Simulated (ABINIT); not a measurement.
Runs of ABINIT 10.8.3 (patched build) on CeO2. Symmetry: Fm-3m, No. 225, cubic system. Conventional cell: a = 5.407 Å, b = 5.407 Å, c = 5.407 Å, α = 90.00°, β = 90.00°, γ = 90.00°. Around Ce (site symmetry m-3m) lie 8 O at 2.34 Å. O (site symmetry -43m) has 4 Ce at 2.34 Å as nearest neighbours. 

```csv
task,level,potentials or basis,k mesh,cutoff (eV),fine-grid cutoff,gap on the mesh (eV),pressure (GPa),moment (μB)
single point,PBEsol,JTH PAW PBE v2.0,9 × 9 × 9,626,1224.51 eV,2.02,2.3,0.00
band structure,r2SCAN,JTH PAW PBE v2.0,8 × 8 × 8,762,1360.57 eV,2.21,(b),0.00
band structure,LDA,JTH PAW LDA v2.0,9 × 9 × 9,626,1224.51 eV,1.98,(a),0.00
band structure,PBE,JTH PAW PBE v2.0,9 × 9 × 9,626,1224.51 eV,2.02,9.0,0.00
```

Alike in all rows: spin collinear, ferromagnetic start; cell as given; smearing fermi-dirac 0.05 eV.

Question: Fill in the values left out.

Answer: (a) -2.0; (b) 6.2.

Caveats: the magnetic or orbital state may not be the lowest; small starting moments can end in a higher magnetic state in this program; spin-orbit coupling is left out, which moves the levels of the heavy elements; without U or exact exchange the f levels are misplaced, which can shift volumes; the PAW data sets were made with another functional, which shifts forces and pressure a little (some runs); an odd mesh through Γ misses points on the zone boundary, where band edges often lie (some runs).

A k mesh can miss the band edges, and the runs leave out spin-orbit coupling on Ce.

Wall times with 3 atoms in the input: PBEsol single point, 40 s; LDA band structure, 88 s; PBE band structure, 96 s; r2SCAN band structure, 7.2 min. They ran on 4 MPI ranks of AMD EPYC 9R45 (Zen 5) or Intel Xeon Platinum 8488C (Sapphire Rapids). Launch command: `mpirun --bind-to none -np 4 abinit run.abi > log 2>&1`. Each time covers all that its run computed. The hosts were shared with other jobs.
